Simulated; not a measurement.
Bicrystals of relaxed bulk Ni (Fm-3m, 10.89 Å³/atom, gap on the mesh 0.00 eV): one grain is mirrored in the boundary plane and shifted (fractions of the plane's cell), where said the two species change places in it, close atoms are joined, tilt boundaries are opened by 0.15 Å, then atoms and the cell's height are relaxed. Energies are the mean of the cell's two boundaries over the bulk on a matched mesh; other shifts may lie lower.

Method: DFT PBE, scalar-relativistic, plane waves, PAW.

Cutoff 420 eV; k points 18×18×2 on the computed 12-atom cell (Γ-centred); Gaussian smearing, width 0.10 eV; collinear spin from starting moments 0.75 0.75 0.75 0.75 0.75 0.75 0.75 0.75 0.75 0.75 0.75 0.75 μB.

Start (Σ3 (111), mirror on a plane, shift [0, 0]):

```
Ni
1.0
     2.48794    0.00000    0.00000
    -1.24397    2.15462    0.00000
     0.00000    0.00000   24.37671
Ni
12
Direct
  0.00000 0.00000 0.00000
  0.33333 0.66667 0.08333
  0.66667 0.33333 0.16667
  0.00000 0.00000 0.25000
  0.33333 0.66667 0.33333
  0.66667 0.33333 0.41667
  0.33333 0.66667 0.91667
  0.66667 0.33333 0.83333
  0.00000 0.00000 0.75000
  0.33333 0.66667 0.66667
  0.66667 0.33333 0.58333
  0.00000 0.00000 0.50000
```

Task: Give the relaxed structure and its energy.

Result: The free energy falls by 0 meV/atom.

```
boundary energy (mJ/m²)                  : 73
boundary energy on a denser mesh (mJ/m²) : 78
excess width (Å)                         : 0.01
gap on the mesh (eV)                     : 0
size of the moment (μB per cell)         : 7.60
denser mesh                              : 30×30×4
```

Relaxed structure:
```
Ni
1.0
     2.48794    0.00000    0.00000
    -1.24397    2.15462    0.00000
     0.00000    0.00000   24.40279
Ni
12
Direct
  0.00000 0.00000 0.00000
  0.33333 0.66667 0.08359
  0.66667 0.33333 0.16674
  0.00000 0.00000 0.25000
  0.33333 0.66667 0.33326
  0.66667 0.33333 0.41641
  0.33333 0.66667 0.91641
  0.66667 0.33333 0.83326
  0.00000 0.00000 0.75000
  0.33333 0.66667 0.66674
  0.66667 0.33333 0.58359
  0.00000 0.00000 0.50000
```

Small energy differences in metals hang on the k mesh (about 10 mJ/m² or 1 to 2 meV/atom on the mesh of the relaxation).

The run took 5.2 min on 4 threads of Arm Neoverse V2, on a shared host, peak memory 2.1 GiB.